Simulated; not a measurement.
ZrO2 under changes of volume

One of the cells (10.990 Å³/atom); the others are scaled copies at fixed shape and fractional positions:

```xyz
3
Lattice="0.0000 2.5451 2.5451 2.5451 0.0000 2.5451 2.5451 2.5451 0.0000" Properties=species:S:1:pos:R:3 pbc="T T T"
Zr    0.0000    0.0000    0.0000
O     3.8176    3.8176    3.8176
O     1.2725    1.2725    1.2725
```

Measurements of this composition are mostly on another form, of space group No. 14.

| Property | Result |
| --- | --- |
| Program | unnamed code |
| Functional | LDA |
| Potentials or basis | all-electron LAPW, scalar-relativistic |
| Cutoff | 289 eV (chosen from the basis error) |
| Basis error allowed | 0.002 eV/atom |
| k mesh | 9 × 9 × 9 |
| Occupations | fermi-dirac, width 0.05 eV |
| Spin | no spin polarisation |

```csv
volume (Å³/atom),energy over the lowest point (meV/atom),pressure (GPa),gap on the mesh (eV)
10.331,5.23,6.9,3.46
10.551,0.00,0.9,3.41
10.770,2.61,-4.6,3.35
10.990,?,?,?
11.210,28.24,-13.8,3.24
11.430,49.89,-17.7,3.19
11.650,76.63,-21.2,3.14
```

Q: What does the run at 10.990 Å³/atom give?

A: Energy over the lowest point 12.27 meV/atom; pressure -9.4 GPa; gap on the mesh 3.30 eV.

Worked out: A Birch-Murnaghan fit of order 3 (a polynomial in V^(-2/3)) to the other rows has its minimum at 10.58 Å³/atom with B0 = V·E''(V) = 271 GPa and B' = 4.3. It gives 12.26 meV/atom at 10.990 Å³/atom, against the run's 12.27, and -dE/dV = -9.4 GPa, against -9.4. A straight line through the other rows of the gap, of slope -2.69 eV per unit of ln V, gives 3.30 eV, against the run's 3.30.

Energies are extrapolated to zero smearing.

Caveats: an odd mesh through Γ misses points on the zone boundary, where band edges often lie. Spin-orbit coupling on Zr is left out.

The runs don't all hold the same shells in valence.

Run times: 7 timed runs behind this (LDA single point; inputs of 3 atoms) took 6.8 to 9.3 s of wall time each (median 7.3 s), on 2 threads of Intel Xeon Platinum 8375C (Ice Lake). Launch command: `dft run input.yaml --threads 2 --pin off --max-ram 6144MiB --backend cpu --events-out ev --progress --plain --runs-dir out`. The hosts were shared, and the program was a development build.
